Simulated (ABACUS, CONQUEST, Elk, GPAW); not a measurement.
**The bulk modulus of Cu**

**What was measured.** The bulk modulus of Cu (Copper) (Fm-3m) is reported as 139 GPa (pmc:10161880, doi:10.1107/S160057752300108X). The runs below try to reproduce it.

```cif
data_structure
_symmetry_space_group_name_H-M 'Fm-3m'
_symmetry_Int_Tables_number 225
_cell_length_a 3.6150
_cell_length_b 3.6150
_cell_length_c 3.6150
_cell_angle_alpha 90.000
_cell_angle_beta 90.000
_cell_angle_gamma 90.000
_cell_volume 47.24
loop_
_atom_site_label
_atom_site_type_symbol
_atom_site_symmetry_multiplicity
_atom_site_Wyckoff_symbol
_atom_site_fract_x
_atom_site_fract_y
_atom_site_fract_z
_atom_site_occupancy
Cu1 Cu 4 a 0.00000 0.00000 0.00000 1
```

| rung | level | program and potentials | cutoff (eV) | k mesh | smearing | core time | chip | bulk modulus (GPa) | miss | notes |
| --- | --- | --- | --- | --- | --- | --- | --- | --- | --- | --- |
| GGA | OLYP | GPAW, PAW data sets generated for this functional | 600 | 13 × 13 × 13 | fermi-dirac 0.05 | 61 s | Arm Neoverse V1 | 118.7 | -14.6 % | - |
| GGA + dispersion | PBE+D3(zero damping) | GPAW, GPAW PAW data sets (gpaw-data 1.2.1) | 600 | 13 × 13 × 13 | fermi-dirac 0.05 | 66 s | Arm Neoverse V1 | 161.4 | +16.1 % | - |
| GGA + dispersion | PBEsol+D4 | GPAW, PAW data sets generated for this functional | 600 | 13 × 13 × 13 | fermi-dirac 0.05 | 66 s | Arm Neoverse V2 | 178.4 | +28.3 % | - |
| GGA + U (3 eV) | PBE+U (Cu d U = 3 eV) | GPAW, GPAW PAW data sets (gpaw-data 1.2.1) | 600 | 13 × 13 × 13 | fermi-dirac 0.05 | 67 s | Arm Neoverse V1 | 122.8 | -11.7 % | - |
| GGA + dispersion | PBE+D3(BJ) | GPAW, GPAW PAW data sets (gpaw-data 1.2.1) | 600 | 13 × 13 × 13 | fermi-dirac 0.05 | 70 s | Arm Neoverse V1 | 164.0 | +18.0 % | - |
| GGA | PBEsol | ABACUS, GBRV ultrasoft 1.5 PBEsol, plane waves | 544 | 10 × 10 × 10 | fermi-dirac 0.05 | - | Intel Xeon Platinum 8488C Sapphire Rapids | 167.3 | +20.4 % | fit through 4 volumes |
| GGA | PBE | Elk, all-electron APW+lo, large basis | - | 13 × 13 × 13 | fermi-dirac 0.05 | - | Arm Neoverse V1 | 142.0 | +2.2 % | - |
| GGA | PBE | CONQUEST, PseudoDojo NC PBE, SZP, grid of 32 × 32 × 40 points | - | 10 × 10 × 7 | fermi-dirac 0.05 | - | Intel Xeon Platinum 8259CL Skylake/Cascade Lake | 135.9 | -2.2 % | atomic basis; cell of 2 atoms |

Times are single runs on shared hosts and different chips, so they are rough; meshes, cutoffs and the tasks' sizes weigh on the time. Task: equation of state. All rows: no spin polarisation. Smearing widths are in eV. The cell comes from a database and isn't always the measured one. For a metal such meshes aren't converged. Meshes differ between rows, which moves values too. Meshes are those of the run's cell of 1 atom unless a note names another. Misses use the values as printed. Runs on faulty files, with rough fits or with known faults for this quantity aren't shown. No row holds spin-orbit coupling.

By rung: GGA 118.7 to 167.3; GGA + dispersion 161.4 to 178.4; GGA + U (3 eV) 122.8; GGA in atomic bases 135.9 (GPa). Measured: 139 GPa (pmc:10161880, doi:10.1107/S160057752300108X). Closest, coarse meshes and atomic bases left aside, is PBE with Elk, all-electron APW+lo, large basis (+2.2 %). The runs are for a static lattice, while measurements hold temperature and zero-point motion.
